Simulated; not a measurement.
Runs of the program on LaS. It takes space group Fm-3m (No. 225, cubic). The conventional cell has a = 5.854 Å, b = 5.854 Å, c = 5.854 Å, α = 90.00°, β = 90.00°, γ = 90.00°. La (site symmetry m-3m) is surrounded by 6 S at 2.93 Å. S (site symmetry m-3m) has 6 La at 2.93 Å as nearest neighbours.

```tsv
task	level	cell	k mesh	smearing	atoms under strain	q mesh	points for each segment of the path	gap on the mesh (eV)	pressure (GPa)	relaxed volume (Å³/atom)
single point	PBE	as given	8 × 8 × 8	gaussian 0.03 eV	-	-	-	none	1.2	-
elastic constants	LDA	as given	6 × 6 × 6	fermi-dirac 0.05 eV	relaxed	-	-	none	-3.9	-
relaxation of cell and atoms	revPBE+D4	relaxed	8 × 8 × 8	fermi-dirac 0.05 eV	-	-	-	none	0.0	(a)
phonons	LDA	as given	6 × 6 × 6	fermi-dirac 0.05 eV	-	2 × 2 × 2	8	none	-	-
relaxation of cell and atoms	revPBE+D3(BJ)	relaxed	8 × 8 × 8	fermi-dirac 0.05 eV	-	-	-	none	0.0	24.32
```

Alike in all rows: potentials or basis built-in PAW; no spin polarisation; cutoff (eV) 420.

Task: Estimate the missing entries.

Result: (a) 24.64.

Caveats: the PAW data sets come from PBE, with cores solved anew for the run's functional, which leaves a small shift of forces and pressure (some runs); the plane-wave basis is chosen anew once the cell has moved, so the energies of steps on either side of that aren't comparable (some runs); pairwise dispersion overbinds metals, which lowers pressure and volume (some runs); the cell is more than 3 GPa from zero pressure, which shifts response properties (some runs); elastic constants of metals need much finer meshes, so these are rough (some runs).

A k mesh can miss the band edges, and the runs leave out spin-orbit coupling on La.

A gap of «none» marks a metal or a gap under the smearing width.

The LDA phonon run behind this took 7.5 s on 2 threads of Intel Xeon 6975P-C (Granite Rapids), with a peak memory of 0.54 GiB. The command was `dft run input.yaml --threads 2 --pin off --max-ram 5632MiB --backend cpu --events-out ev --progress --plain --runs-dir out`. The host was shared, and the program was a development build.
